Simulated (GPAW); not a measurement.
Input of a GPAW 26.7.0 run:

File run.py:

```python
import json
import numpy as np
from ase import Atoms
from ase.dft.bandgap import bandgap
from ase.io import write
from gpaw import GPAW, PW
from gpaw.response.g0w0 import G0W0

atoms = Atoms(['Y', 'N'],
              cell=[[0.0, 2.4385, 2.4385],
                    [2.4385, 0.0, 2.4385],
                    [2.4385, 2.4385, 0.0]],
              scaled_positions=[[0.0, 0.0, 0.0],
                                [0.5, 0.5, 0.5]],
              pbc=True)

calc = GPAW(mode=PW(550),
            xc='PBE',
            kpts={'size': (5, 5, 5), 'gamma': True},
            occupations={'name': 'fermi-dirac', 'width': 0.001},
            setups={'Y': ':d,7.0'},
            nbands=18,
            convergence={'density': 1e-06},
            maxiter=150,
            txt='gpaw.txt')
atoms.calc = calc
energy = atoms.get_potential_energy()
calc.write('gs.gpw')
write('result.traj', atoms)
print(f'Energy: {energy:.6f} eV')
print('Fermi level:', round(calc.get_fermi_level(), 4), 'eV')
print(f'Gap: {bandgap(calc)[0]:.4f} eV, direct: {bandgap(calc, direct=True)[0]:.4f} eV')

calc.diagonalize_full_hamiltonian(nbands=124)
calc.write('full.gpw', mode='all')

ibz = calc.get_ibz_k_points()
gap, vbm, cbm = bandgap(calc, output=None)
gap, direct, _ = bandgap(calc, direct=True, output=None)
gamma = int(np.abs(ibz).sum(1).argmin())
kpts = sorted({gamma, vbm[1], cbm[1], direct[1]})
gw = G0W0(calc='full.gpw',
          filename='gw',
          ecut=150,
          ecut_extrapolation=True,
          relbands=(-2, 2),
          kpts=kpts,
          integrate_gamma='sphere',
          ppa=True)
gw.calculate()
results = {mode: {key: np.asarray(r[key]).tolist() for key in ['f', 'eps', 'vxc', 'exx', 'sigma', 'Z', 'qp', 'sigma_eskn']}
           for mode, r in gw.all_results.items()}
json.dump({'kpts': ibz[kpts].tolist(), 'results': results}, open('gw.json', 'w'))
for mode, r in results.items():
    f, qp = np.array(r['f']), np.array(r['qp'])
    print(mode, 'quasiparticle energies (eV):')
    print(qp.round(3))
    print(mode, 'gap:', round(qp[f < 0.5].min() - qp[f > 0.5].max(), 4), 'eV')
```

Potentials or basis: GPAW PAW data sets (gpaw-data 1.2.1), pw.

The run is started by

```console
$ OMP_NUM_THREADS=1 python run.py
```

Q: Estimate the quasiparticle gap.

A: 1.39 eV.

Q: Predict the least direct quasiparticle gap.

A: 1.96 eV.

Q: What does it give for the band gap on the k mesh, mean-field level?

A: 1.72 eV, indirect (least direct gap 2.21 eV).

Caveat: the k mesh is coarse (spacing up to 0.45 Å⁻¹), so the values aren't converged; the quasiparticle gap is taken among the few k points that were corrected; on this mesh the treatment of q = 0 moves the result by about a tenth of an eV; the long-wavelength limit can be off by several per cent where d states take part; response on these states lacks terms of the Hamiltonian; an odd mesh through Γ misses points on the zone boundary, where band edges often lie.

Run time: the GPAW run behind this (2 atoms in its input) took 3.5 min of wall time on one thread of Arm Neoverse V1. The host was shared, so the time is rough.
